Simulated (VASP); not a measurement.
# VASP inputs for HCl (strained database structure)

INCAR

```
EDIFF = 1E-7
ISMEAR = -1
NBANDS = 11
GGA = PE
LWAVE = .FALSE.
IBRION = -1
PREC = Accurate
ENCUT = 520
NELM = 120
ISIF = 2
NSW = 0
LCHARG = .FALSE.
LASPH = .TRUE.
SIGMA = 0.02
LREAL = .FALSE.
```

KPOINTS

```
KPOINTS created by Atomic Simulation Environment
0
Gamma
10 10 10
0 0 0
```

KPOINTS_OPT

```
special points
9
Reciprocal
0.0000000000 0.0000000000 0.0000000000 1
0.5000000000 0.5000000000 -0.5000000000 1
0.3890460711 0.6109539289 -0.3890460711 1
-0.3890460711 0.3890460711 0.3890460711 1
0.3892167847 -0.3892167847 0.3892167847 1
0.6107832153 0.3892167847 -0.3892167847 1
0.0000000000 0.5000000000 0.0000000000 1
0.2500000000 0.2500000000 0.2500000000 1
0.5000000000 0.0000000000 0.0000000000 1
```

POSCAR

```
H  Cl
 1.0000000000000000
    -1.9645617221000000    1.9657102406000000    2.5718405445000001
     1.9645617221000000   -1.9657102406000000    2.5718405445000001
     1.8714806080999999    1.8726862141000000   -2.5718405445000001
 H   Cl
   1   1
Cartesian
 -0.0000000000000001 -0.0000000000000001  3.6462599276503243
 -0.0000000000000000  0.0000000000000001  4.9334001288016749
```

VASP ran with the recommended PBE PAW datasets (8 valence electrons in the cell).

Estimate the main results of this run.

gap between bands v and c 5.28 eV; least direct gap 5.28 eV; pressure 1.5 GPa; largest force 0.10 eV/Å.

Band v is the last that the valence electrons fill when counted band by band, and c is the next. Levels in eV from the top of v:

```csv
point,v−1,v,c,c+1
Γ,-0.04,0.00,5.28,10.55
X,-0.93,-0.78,5.45,9.70
F_2,-1.23,-0.72,5.98,10.26
Σ_0,-1.23,-0.72,5.98,10.26
Y_0,-1.23,-0.72,5.98,10.25
U_0,-1.23,-0.72,5.98,10.25
R,-1.14,-0.33,7.38,9.10
W,-1.33,-1.29,7.61,10.11
```

The PBE single point behind this (2 atoms in its input) took 93 s of wall time on one MPI rank of Intel Xeon Platinum 8488C. The command was `mpirun -np 1 vasp_std`. The host was shared with other jobs, which can slow a run.
